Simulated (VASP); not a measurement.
The system is GaAgS2.

```
Ag Ga S
1.0
    -2.87700    2.87700    5.14750
     2.87700   -2.87700    5.14750
     2.87700    2.87700   -5.14750
Ag Ga S
2 2 4
Direct
  0.75000 0.25000 0.50000
  0.00000 0.00000 0.00000
  0.25000 0.75000 0.50000
  0.50000 0.50000 0.00000
  0.17900 0.62500 0.05400
  0.87500 0.82100 0.44600
  0.57100 0.12500 0.94600
  0.37500 0.42900 0.55400
```

```yaml
Program: VASP 6.6.1
Task: relaxation of cell and atoms
Functional: PBEsol
Potentials_or_basis: VASP PAW PBE potentials, release 64 (Ag, Ga_d, S)
Cutoff: 600 eV
k_mesh: 5 × 5 × 5
Occupations: fermi-dirac, width 0.05 eV
Spin: no spin polarisation
```

At the start: pressure 0.3 GPa; volume 21.30 Å³/atom.

**Question.** How do energy, volume and symmetry change on relaxing?

**Answer.** Over 13 steps the energy falls by 36.2 meV/atom and the volume is 20.93 Å³/atom (-1.7 %); space group I-42d (No. 122, to 0.05 Å).

Step by step:
```csv
step,energy change (eV),largest force (eV/Å),pressure (GPa),volume (Å³)
1,0.0000,1.1090,0.32,170.43
2,-0.1808,0.5912,-0.99,171.47
3,-0.2449,0.0766,-2.01,172.54
4,-0.2766,0.0727,1.02,164.95
5,-0.2843,0.0209,0.04,167.21
6,-0.2843,0.0183,-0.04,167.31
7,-0.2861,0.0017,0.02,167.32
8,-0.2884,0.0476,0.09,167.33
9,-0.2885,0.0657,0.11,167.33
10,-0.2893,0.0195,-0.21,167.98
11,-0.2894,0.0281,-0.14,167.86
12,-0.2897,0.0048,0.08,167.33
13,-0.2897,0.0046,0.01,167.48
```

Final structure:
```
Ag Ga S
1.0
    -2.82524    2.82524    5.24540
     2.82524   -2.82524    5.24540
     2.82524    2.82524   -5.24540
Ag Ga S
2 2 4
Cartesian
  0.0000 2.8252 2.6227
  0.0000 0.0000 0.0000
  2.8252 0.0000 2.6227
  0.0000 0.0000 5.2454
  1.4126 -1.2315 3.9340
  1.2315 1.4126 6.5567
  1.4126 4.0568 -1.3113
  1.5937 1.4126 1.3113
```

Caveat: the PAW data sets were made with another functional, which shifts forces and pressure a little.

The PBEsol cell relaxation behind this (8 atoms in its input) needed 18 min of wall time on one MPI rank of Intel Xeon Platinum 8559C (Emerald Rapids). Command: `mpirun -np 1 vasp_std > vasp.out`. The host was shared, so the time is rough.
